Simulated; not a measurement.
# Spin–orbit splittings in YZn

```
Y Zn
1.0
     0.00000    2.96299    2.96299
     2.96299    0.00000    2.96299
     2.96299    2.96299    0.00000
Y Zn
1 1
Direct
  0.00000 0.00000 0.00000
  0.50000 0.50000 0.50000
```

Atoms are numbered in the order listed.

The cell is the one relaxed in the Materials Project (mp-179), not relaxed further here; entries there can be hypothetical.

Spin polarisation is left out, and whether a magnetic state lies lower isn't shown here.

Methods: DFT, PBE, all-electron LAPW, scalar-relativistic; DFT, PBE, all-electron LAPW, Dirac equation with spin-orbit coupling.

Settings: a Γ-centred 11×11×11 k mesh, Fermi–Dirac smearing of 0.05 eV, basis error target 0.5 meV/atom, no spin polarisation.

Levels between -8 and 3 eV, each run counted from its own valence-band top where it has a gap, else its Fermi level. Scalar levels are listed once for both spins; with the coupling every spinor state is counted. Levels near the edges of the range can cross them.

Question: At Γ (0.000, 0.000, 0.000) the scalar-relativistic levels are -7.19 (×2), -7.10 (×3), -6.45, 1.63 (×3), 2.63 (×2). What are they with spin–orbit coupling?

Answer: -7.35 (×4), -7.01 (×4), -6.96 (×2), -6.45 (×2), 1.61 (×4), 1.67 (×2), 2.64 (×4).

Question: At L (0.500, 0.500, 0.500) the scalar-relativistic levels are -7.08 (×2), -7.08, -7.02 (×2), -3.51, -2.70, 0.12 (×2). What are they with spin–orbit coupling?

Answer: -7.27 (×2), -7.27 (×2), -6.94 (×2), -6.90 (×4), -3.51 (×2), -2.70 (×2), 0.12 (×2), 0.13 (×2).

Time and hardware: of two timed runs behind this (inputs of 2 atoms), the shorter took 17 s of wall time and the longer 2.8 min, on one thread (processor not recorded). The program was a development build.
